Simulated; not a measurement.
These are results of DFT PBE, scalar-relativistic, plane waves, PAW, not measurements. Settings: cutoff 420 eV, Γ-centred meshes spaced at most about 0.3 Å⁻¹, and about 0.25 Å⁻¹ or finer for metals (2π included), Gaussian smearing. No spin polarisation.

Each guess is relaxed in cell and atoms at zero pressure, on a coarse mesh first where it starts far from rest and then on a converged one. The steps can't lower the symmetry of the start, but it can rise. Energies are static (0 K, no zero-point motion).

Two unrelaxed guesses for SiNi₃:

A. (collinear spin from parallel moments)

```yaml
crystal:
  lattice:
    - [-2.54677, 2.54677, 2.01809]
    - [2.54677, -2.54677, 2.01809]
    - [2.54677, 2.54677, -2.01809]
  atoms:
    - { symbol: Si, position: [0.50000, 0.50000, 0.00000] }
    - { symbol: Ni, position: [0.50000, 0.00000, 0.50000] }
    - { symbol: Ni, position: [0.00000, 0.50000, 0.50000] }
    - { symbol: Ni, position: [0.00000, 0.00000, 0.00000] }
```

B. (collinear spin from parallel moments)

```yaml
crystal:
  lattice:
    - [3.88755, 0.00000, 0.00000]
    - [-1.94377, 3.36672, 0.00000]
    - [0.00000, 0.00000, 4.17008]
  atoms:
    - { symbol: Si, position: [0.00000, 0.00000, 0.00000] }
    - { symbol: Ni, position: [0.66667, 0.33333, 0.00000] }
    - { symbol: Ni, position: [0.00000, 0.00000, 0.50000] }
    - { symbol: Ni, position: [0.33333, 0.66667, 0.50000] }
```

Problem. Which guess leads to the lower structure, and by how much?

Solution. A ends lower, by 76 meV/atom. A: I4/mmm at 13.1 Å³/atom → Im-3m at 12.7 Å³/atom; B: P-6m2 at 13.6 Å³/atom → P-6m2 at 13.9 Å³/atom. Counting Ni atoms around Si (those within 1.25 times the shortest such distance or 1.15 times the sum of covalent radii), the end of A has Si 6 and the end of B has Si 5. End of A. Conventional cell: a = 4.670 Å. Si has 6 Ni at 2.33 Å; Ni has 2 Si at 2.33 Å and 4 Ni at 2.33 Å. End of B. Conventional cell: a = 3.909 Å, c = 4.201 Å. Si has 2 Ni at 2.10 Å and 3 Ni at 2.26 Å; Ni on its first site has 3 Si at 2.26 Å; Ni on its second site has 2 Si at 2.10 Å and 3 Ni at 2.26 Å; 1 more site not described.

Ends held by symmetry can be saddle points. Neither end is the lowest form computed: that has the Cu3Au (L1_2) type, space group Pm-3m (No. 221), is reached from a cell as deposited in COD and lies 0.73 eV/atom below the better end. Even the lowest of the cells shown lies +0.27 eV/atom against the elements. Some types were kept out of the candidates beforehand, so the set may lack a known form.
